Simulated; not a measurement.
## Band transport in Al2Ru

Level of theory: DFT PBEsol, scalar-relativistic, plane waves, PAW. Settings: 420 eV plane-wave cutoff, Γ-centred 18×18×18 mesh, Fermi-Dirac smearing of 0.15 eV. No spin polarisation.

The cell, relaxed at this level:
```
Al Ru
1.0
    -1.56239    1.56239    4.20627
     1.56239   -1.56239    4.20627
     1.56239    1.56239   -4.20627
Al Ru
2 1
Cartesian
  0.0000 0.0000 5.5433
  0.0000 0.0000 2.8692
  0.0000 0.0000 0.0000
```

In a metal these results depend on the k mesh and the smearing.

Constant relaxation time and rigid bands. The levels are interpolated over the whole zone and filled by a Fermi function at the stated temperature, with the chemical potential set by the electron count. Seebeck coefficients of a few μV/K are small differences and uncertain even in sign.

Problem. Give the Drude plasma energies, the density of states at the chemical potential and σ/τ at 300 K.

Solution.
| Quantity | Value |
| --- | --- |
| Plasma energy xx, yy, zz | 0.87, 0.87, 1.17 eV |
| Density of states (thermally broadened) | 0.21 states/eV/cell |
| Conductivity over τ, xx, yy, zz | 0.2, 0.2, 0.3 ×10²⁰ (Ω·m·s)⁻¹ |

Problem. And the Seebeck coefficient (μV/K)?

Solution.
```
T (K) Sxx Syy Szz
  300  -4.7  -4.7  24.3
  600  11.9  11.9  41.5
  900  29.1  29.1  57.0
```

Whether Al2Ru exists in this form wasn't checked.

Of two of the runs behind this, the shorter took 0.42 s of wall time and the longer 4.1 s, on 4 threads (processor not recorded). The program was a development build.
